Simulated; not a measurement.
**CsPbF3, a database entry at a rescaled volume**

```xyz
10
Lattice="3.4009 1.9635 5.3358 -3.4009 1.9635 5.3358 0.0000 -3.9271 5.3358" Properties=species:S:1:pos:R:3 pbc="T T T"
Cs    0.0000    0.0000    3.8866
Cs    0.0000    0.0000   11.8903
Pb    0.0000    0.0000   15.8857
Pb    0.0000    0.0000    7.8820
F     0.3282    1.7709    9.3376
F    -1.6977   -0.6012    9.3376
F     1.3696   -1.1697    9.3376
F     2.0314    0.7939    6.6697
F    -0.3282   -2.1561    6.6697
F    -1.7032    1.3623    6.6697
```

Level: r2SCAN, no spin polarisation; 500 eV; 5×5×5 Γ-centred mesh; fermi-dirac occupations (width 0.1 eV); the program, fixed geometry.

Task: Describe some of the short contacts.

Result: Pb–F at 2.32 Å: least valence density 0.39 e/Å³ and ELF 0.14 there, a closed-shell (ionic or weak) contact. Cs–F at 3.08 Å: least valence density 0.09 e/Å³ and ELF 0.03 there, a closed-shell (ionic or weak) contact. Both are smooth PAW fields, read partly inside the augmentation spheres.

Task: Is it stable against the elements?

Result: -2.70 eV an atom against the elements' usual phases (free molecules for gases, crystals otherwise, with no correction for O₂ or N₂), so it is bound against them; other compounds may still compete. Relaxing would lower it.

Task: Metal or insulator? Give the gap.

Result: The gap is 3.73 eV, indirect (the least direct gap found is 3.75 eV).

Task: Which orbitals make up the band edges?

Result: Within 0.7 eV of the edges, the states project mainly on F p (53 %) and Pb s (38 %) below the gap and on Pb p (72 %) above it.

Task: Which element gives electrons and which takes them?

Result: Bader charges in e: Cs +0.91, Pb +1.57, F -0.83. In the mean Pb gives up most and F takes most.

Origin: a database entry at a rescaled volume. Caveats: no spin-orbit coupling, which can shift this gap by tenths of an eV.

The run behind this (10 atoms in its input) took 5.5 min (wall time) on one thread (processor not recorded). The program was a development build.
